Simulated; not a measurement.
# SrNiO2 (Cmcm): tuning algorithm

Aim: find the choice of algorithm that runs SrNiO2 fastest, at r2SCAN. This setting moves, with any that are tied to it; all else stays.

Program: an electronic-structure code. These are calculated values, not measurements. Logs are shortened: lines on timing, memory, paths and dates and some standing lists are left out, and cuts for length are marked.

## (1) Starting point

The structure is orthorhombic, space group Cmcm (No. 63). Conventional cell: a = 3.581 Å, b = 16.362 Å, c = 3.915 Å, α = 90.00°, β = 90.00°, γ = 90.00°. Sr (site symmetry m2m) is surrounded by 7 O at 2.45 to 2.66 Å. Ni (site symmetry m2m) has 4 O at 1.90 to 1.96 Å as nearest neighbours. O (site symmetry m2m) has 1 Ni at 1.96 Å as nearest neighbours. Around O (site symmetry m2m) lie 3 Ni at 1.90 to 1.96 Å.

## (2) With algorithm auto

Input file input.yaml:

```yaml
crystal:
  lattice:
    - [1.7905, -8.181, 0.0]
    - [1.7905, 8.181, 0.0]
    - [0.0, 0.0, 3.915]
  atoms:
    - { symbol: Sr, position: [0.331, 0.669, 0.75] }
    - { symbol: Sr, position: [0.669, 0.331, 0.25] }
    - { symbol: Ni, position: [0.061, 0.939, 0.75], spin: 1.0 }
    - { symbol: Ni, position: [0.939, 0.061, 0.25], spin: 1.0 }
    - { symbol: O, position: [0.181, 0.819, 0.75] }
    - { symbol: O, position: [0.819, 0.181, 0.25] }
    - { symbol: O, position: [0.945, 0.055, 0.75] }
    - { symbol: O, position: [0.055, 0.945, 0.25] }
hamiltonian:
  xc: r2scan
  pseudopotentials: { kind: nc, accuracy: standard }
magnetization:
  spin_polarized: true
kpoints:
  mp_grid: { grid: [6, 6, 6] }
scf:
  occupations: { method: gaussian, width: 0.05 }
  algorithm: auto
output:
  forces: true
  stress: true
  eigenvalues: true
```

Potentials or basis: PseudoDojo standard (PBE files).

Run with:

```
$ dft run input.yaml --threads 32 --pin off --max-ram 65536MiB --backend cpu --events-out ev --progress --plain --runs-dir out
```

It took 39 s on 32 threads of Arm Neoverse N1, host not shared; peak memory 6.6 GiB.

It converged, with:

| Property | Result |
| --- | --- |
| Free energy | -12885.6360 eV |
| Pressure | -5.5 GPa |
| Largest force | 0.756 eV/Å |
| Band gap on the k mesh | none (metal or under the smearing width) |
| Net moment | 2.00 μB per cell |
| Absolute moment | 2.22 μB per cell |
| Site moments | Sr -0.00; Ni +0.88; O -0.00, +0.11 μB |

## (3) With algorithm density_mixing

input.yaml, as its differences from that of step 2:

```diff
@@ -23,3 +23,3 @@
   occupations: { method: gaussian, width: 0.05 }
-  algorithm: auto
+  algorithm: density_mixing
 output:
```

Potentials or basis: PseudoDojo standard (PBE files).

Run with:

```
$ dft run input.yaml --threads 32 --pin off --max-ram 65536MiB --backend cpu --events-out ev --progress --plain --runs-dir out
```

Run time: 36 s. Hardware: 32 threads of Arm Neoverse N1, host not shared; peak memory 6.6 GiB.

The run converged. Its results:

```yaml
Free_energy: -12885.6360 eV
Pressure: -5.5 GPa
Largest_force: 0.756 eV/Å
Band_gap_on_the_k_mesh: none (metal or under the smearing width)
Net_moment: 2.00 μB per cell
Absolute_moment: 2.22 μB per cell
Site_moments: Sr -0.00; Ni +0.88; O -0.00, +0.11 μB
```

## (4) With algorithm direct_min

input.yaml, as its differences from that of step 3:

```diff
@@ -23,3 +23,3 @@
   occupations: { method: gaussian, width: 0.05 }
-  algorithm: density_mixing
+  algorithm: direct_min
 output:
```

Potentials or basis: PseudoDojo standard (PBE files).

Run with:

```
$ dft run input.yaml --threads 32 --pin off --max-ram 65536MiB --backend cpu --events-out ev --progress --plain --runs-dir out
```

Log:

```text
Warning: hamiltonian.xc reads the kinetic-energy density τ on the library's norm-conserving files, and those of Sr, Ni, O were made for PBE. This build holds files of Sr, Ni, O that were made for r²SCAN, which a deck under this functional can read where it names no table (hamiltonian.pseudopotentials.accuracy or source), types no xc_functional and has no exact exchange, max_exx_coeff or level of output.embedding that keeps them out. To compare such runs, type hamiltonian.pseudopotentials: {kind: paw, frozen_core: stored} on both or, where PAW refuses one, {kind: nc, accuracy: standard}
Warning: RAYON_NUM_THREADS=56 ignored (pool sized by the plan → 32); use --threads N
basis.fft_grid_basis auto: the FFT boxes are laid along the combinations [[1, 1, 0], [0, 1, 0], [0, 0, 1]] of the cell's own vectors, 3.581, 8.375 and 3.915 Å long. The dense box has 45×100×48 points. Along the cell's own vectors, as sized, it would have 100×100×48, 2.22 times as many. Of the 8 symmetry operations that the crystal satisfies within crystal.symmetry.tolerance (time reversal apart; of a slab, those that keep its plane) the dense box along the cell's own vectors carries 8, and the one as laid loses 4 of those. basis.fft_grid_basis: typed keeps the cell's own vectors: state it where this run's energies or levels are differenced outside the engine with another run's, or held beside a run that keeps those vectors.
Engine: dft, aarch64-unknown-linux-gnu
Pseudopotentials: kind: nc
Pseudopotential: Sr, nc, valence charge 10, recommended cutoff 925.187132 eV (normal), Sr.nc.paw (PseudoDojo's, or run here from an input of PseudoDojo's; its table is named by hamiltonian.pseudopotentials.accuracy)
Pseudopotential: Ni, nc, valence charge 18, recommended cutoff 1333.357926 eV (normal), Ni.nc.paw (PseudoDojo's, or run here from an input of PseudoDojo's; its table is named by hamiltonian.pseudopotentials.accuracy)
Pseudopotential: O, nc, valence charge 6, recommended cutoff 1142.878222 eV (normal), O.nc.paw (PseudoDojo's, or run here from an input of PseudoDojo's; its table is named by hamiltonian.pseudopotentials.accuracy)
Functional definition: r2SCAN
  parameter k0 = 0.174
  parameter k1 = 0.065
  parameter a1 = 4.9479
  exchange = r2scan_x(k0 = k0, k1 = k1, a1 = a1)
  correlation = r2scan_c
Crystal: 8 atoms, lattice volume = 114.694 Å³
Basis set: ecut = 1333.357926 eV, 12693 PW (Γ), FFT grids on a1+a2, a2, a3, exchange–correlation on 180×400×192 points (64 copies of the dense FFT grid, shifted against one another)
Bands: 50, of which v1, the nominal top of the filled ones, is band 40 counted from 1 (39 counted from 0)
Symmetry: 8 space group operations
Space group: Cmcm (ITA 63), of the structure as read, at distance tolerance 4.9e-5 Å
Magnetic group: BNS 63.457 (UNI 555), of the structure as read, at distance tolerance 4.9e-5 Å
k-points: 52 of 216
Non-local potential: Sr, projectors of the file, l = 0: 2, l = 1: 2, l = 2: 2
Non-local potential: Ni, projectors of the file, l = 0: 2, l = 1: 2, l = 2: 2
Non-local potential: O, projectors of the file, l = 0: 2, l = 1: 2, l = 2: 1
Initial density: superposition of atomic densities (chi_scale 0.1, normalization cell, long waves kept (reshape's long-wave potential 0.41 eV rms))
Starting moments: Σ|m| = 2 μB on 2 of 8 sites
Initial wavefunctions: pseudopotential atomic-orbital guess
[... 33 lines left out ...]
Per-site moments (μB) at R_I (Å): [(-0.0009447781751302712, 1.0123987499999996), (-0.0009447781751303506, 1.0123987499999996), (0.8825828866226259, 0.7829217000000002), (0.8825828866226255, 0.7829217000000002), (-0.0035627158077879578, 0.8099190000000002), (-0.00356271580778782, 0.8099190000000002), (0.10593789598256381, 0.7829217000000002), (0.10593789598256372, 0.7829217000000002)]
Free energy (F): -12885.635999 eV
Harris-Foulkes:  -12885.635999 eV  (|F-HF|=5.96e-9)
Internal energy: -12885.635564 eV  (E = F + TS)
E sigma→0 (E₀):  -12885.635782 eV
Entropy (-TS):   -0.000435 eV (-0.054 meV/atom)
Fermi energy:    9.391169 eV
--- Per-component energies (eV) ---
  E_band       = -1079.257576
  E_kinetic    = 6011.162014
  E_local      = -13788.588063  (includes V_loc(G=0)·N_el)
  E_nonlocal   = -1433.485037
  E_hartree    = 5154.015766
  E_xc         = -2168.274744
  E_vxc        = -2347.560083  (∫ρ·V_xc dr)
  E_vtau       = 171.177962  (kinetic-family band-sum trace: ∫τ·v_τ [+ j·A + Jᵃ·Aᵃ] dr)
  E_ewald      = -6660.465500
  E_smearing   = -0.000435  (= −TS)
  E_closure    = -0.000000  (closes the sum)
  Σ components = -12885.635999   (vs F -12885.635999, Δ=0.00e0)
--- Forces (eV/Å), atoms counted from 1 ---
  atom   1  Sr     0.00000000    -0.01027784     0.00000000
  atom   2  Sr     0.00000000     0.01027784    -0.00000000
  atom   3  Ni     0.00000000    -0.46029975    -0.00000000
  atom   4  Ni     0.00000000     0.46029975     0.00000000
  atom   5  O      0.00000000     0.75553364     0.00000000
  atom   6  O      0.00000000    -0.75553364    -0.00000000
  atom   7  O      0.00000000    -0.34281428    -0.00000000
  atom   8  O      0.00000000     0.34281428     0.00000000
  max |Σ_I F_I| component: 0.00e0 eV/Å
--- Stress (GPa, compression-positive) ---
       -0.109941      -0.000000      -0.000000
       -0.000000      -5.461197      -0.000000
       -0.000000      -0.000000     -10.916665
  P = ⅓ Tr σ = -5.4959 GPa (-54.959 kbar)
--- Band table (eV; the first three rows and the last of 104) ---
  k-point 0 ↑: bands = ["-99.3645", "-99.3625", "-58.1468", "-58.1339", "-57.8772", "-57.8632", "-57.2141", "-57.2118", "-25.5023", "-25.4370", "-11.2768", "-10.6351", "-9.3066", "-9.1026", "-6.9146", "-6.7491", "-6.7489", "-6.6753", "-6.6234", "-6.4669", "3.6772", "3.7066", "4.1892", "5.3080", "5.3352", "5.5971", "5.9479", "6.4072", "6.7912", "6.8976", "6.8986", "6.9391", "7.0274", "7.0557", "7.1951", "7.4308", "8.0159", "8.1093", "8.1930", "8.3401", "8.5116", "8.5193", "11.9954", "12.5533", "14.3645", "14.6539", "15.1200", "15.7073", "16.3724", "16.7553"]
  k-point 1 ↑: bands = ["-99.3644", "-99.3626", "-58.1461", "-58.1349", "-57.8761", "-57.8641", "-57.2139", "-57.2119", "-25.4925", "-25.4359", "-11.1887", "-10.6252", "-9.4218", "-9.2686", "-6.8229", "-6.7768", "-6.7280", "-6.6188", "-6.4591", "-6.4456", "3.1444", "3.5976", "4.1723", "4.4714", "5.1620", "5.6085", "5.6220", "6.1552", "6.7271", "6.7637", "6.9622", "6.9837", "7.0139", "7.2889", "7.3766", "7.4676", "7.7421", "8.2098", "8.4997", "8.5037", "8.9617", "9.0551", "12.4656", "12.9896", "14.7355", "15.0732", "15.1319", "15.9232", "16.8443", "16.9093"]
  k-point 2 ↑: bands = ["-99.3640", "-99.3630", "-58.1442", "-58.1377", "-57.8734", "-57.8665", "-57.2135", "-57.2123", "-25.4698", "-25.4370", "-10.9720", "-10.6364", "-9.6288", "-9.5587", "-6.7955", "-6.6794", "-6.6684", "-6.6159", "-6.2904", "-6.2144", "2.4660", "3.0302", "3.7095", "3.9134", "4.9604", "5.1708", "5.6297", "5.8505", "6.5236", "6.5417", "6.7067", "6.8180", "7.0874", "7.3531", "7.6569", "7.7668", "7.9915", "8.1476", "8.5482", "8.5608", "9.8937", "10.0508", "13.5741", "14.1613", "14.9361", "15.3528", "16.2164", "16.4187", "16.5775", "17.1745"]
  k-point 51 ↓: bands = ["-97.9236", "-97.9236", "-56.4120", "-56.4120", "-56.2614", "-56.2614", "-56.0447", "-56.0447", "-25.4491", "-25.4491", "-10.5542", "-10.5542", "-9.6652", "-9.6652", "-6.7261", "-6.7261", "-6.6338", "-6.6338", "-6.1586", "-6.1586", "2.6888", "2.6888", "4.4000", "4.4000", "5.6157", "5.6157", "5.6315", "5.6315", "6.6899", "6.6899", "6.9037", "6.9037", "7.9173", "7.9173", "8.6935", "8.6935", "8.9123", "8.9123", "9.8866", "9.8866", "12.1048", "12.1048", "14.9431", "14.9431", "15.4876", "15.4876", "16.0539", "16.0539", "16.7580", "16.7580"]
```

Wall time 2.1 min (32 threads of Arm Neoverse N1, host not shared); peak memory 9.6 GiB.

Results:

* Free energy: -12885.6360 eV
* Pressure: -5.5 GPa
* Largest force: 0.756 eV/Å
* Band gap on the k mesh: none (metal or under the smearing width)
* Net moment: 2.00 μB per cell
* Absolute moment: 2.22 μB per cell
* Site moments: Sr -0.00; Ni +0.88; O -0.00, +0.11 μB

## (5) Summary

```
     algorithm  energy less the last converged row (meV/atom)  SCF cycles  wall time (s)  peak memory (GiB)
          auto                                           0.00          23             39                6.6
density_mixing                                           0.00          23             36                6.6
    direct_min                                           0.00          17            120                9.6
```

Fastest here: density_mixing (36 s), level within noise with auto; slowest of those that converged: direct_min (120 s). These are single runs, one after another on one machine, so differences under about a fifth mean little.

Caveats: the meta-GGA runs on potentials made for a GGA; the magnetic or orbital state may not be the lowest; the potentials were made for another functional, which shifts forces and pressure; semilocal functionals often make such compounds metallic where correlation or magnetic order opens a gap, which also shifts bond lengths.
